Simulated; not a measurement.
# TiS: strain energy, fitted

TiS, P-6m2, a = 3.221 Å, c = 3.185 Å. The structure is a Materials Project entry; whether it is the stable form wasn't checked. The program: PBEsol, PAW, 420 eV, Γ-centred 15×15×14 mesh on 2 atoms, Gaussian smearing 0.10 eV; no spin polarisation. Series: uniaxial strain along a, with b, c and atoms relaxed; x is the strain in per cent. y is the free energy over the unstrained cell, V0 = 14.306 Å³/atom.

```tsv
x (%)	y (meV/atom)
-6.0	?
-4.0	16.46
-2.0	3.86
0.0	0.00
2.0	3.51
4.0	13.53
6.0	29.35
```

Fit y = c2 x² + c3 x³ to the other rows, turn c2 into a modulus, and predict the missing energy.

Least squares on the rows shown. y = 0.94056 x² − 0.021183 x³. In eV per unit strain² c2 is 9.406; this is Young's modulus along the axis (E = ½ Y V0 ε²): 2 × 9.406 × 160.2 / (14.306) = 211 GPa. At x = -6.0 the fit asked for gives 38.44 meV/atom. The run gave 39.68 meV/atom, so the fit is 1.24 meV/atom too low, 3.1 % of the span of the series, against an rms of 0.10 meV/atom on the fitted rows. The row lies outside the fitted range. With a term in x⁴ added, a fit to the same known rows predicts 39.27 meV/atom, so most of the miss is curvature that the known rows already hold.

Wall-clock times with 2 atoms in the input, where recorded: PBEsol single point, 4.8 s; PBEsol cell relaxation (6 runs), 53 to 65 s each. They ran on one thread (processor not recorded). The times give a sense of scale, and aren't a controlled comparison. The program was a development build.
